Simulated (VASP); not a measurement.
Runs of VASP 6.6.1 on PbI2. It takes space group P-3m1 (No. 164, trigonal). Conventional cell: a = 4.555 Å, b = 4.555 Å, c = 6.977 Å, α = 90.00°, β = 90.00°, γ = 120.00°. Pb (site symmetry -3m) is surrounded by 6 I at 3.21 Å. Around I (site symmetry 3m) lie 3 Pb at 3.21 Å. 

```tsv
level	potentials or basis	gap on the mesh (eV)
r2SCAN	VASP PAW PBE potentials, release 64 (Pb_d, I)	2.61
LDA	VASP PAW LDA potentials, release 64 (Pb_d, I)	2.03
PBEsol	VASP PAW PBE potentials, release 64 (Pb_d, I)	(a)
PBE	VASP PAW PBE potentials, release 64 (Pb_d, I)	2.22
```

Alike in all rows: task band structure; no spin polarisation; cell as given; k mesh 8 × 8 × 4; cutoff (eV) 520; smearing gaussian 0.02 eV.

**Question.** Fill in the values left out.

**Answer.** (a) 2.12.

Caveats: spin-orbit coupling is left out, which as a rule narrows the gap of such compounds by several tenths of an eV.

A k mesh can miss the band edges, and the runs leave out spin-orbit coupling on I, Pb.

Time and hardware: 4 timed runs behind this (inputs of 3 atoms) took 5.6 to 17 min of wall time each, on one MPI rank of Intel Xeon Platinum 8488C (Sapphire Rapids). Among them: LDA band structure, 5.6 min; r2SCAN band structure, 17 min. Each time covers all that its run computed. The hosts were shared with other jobs.
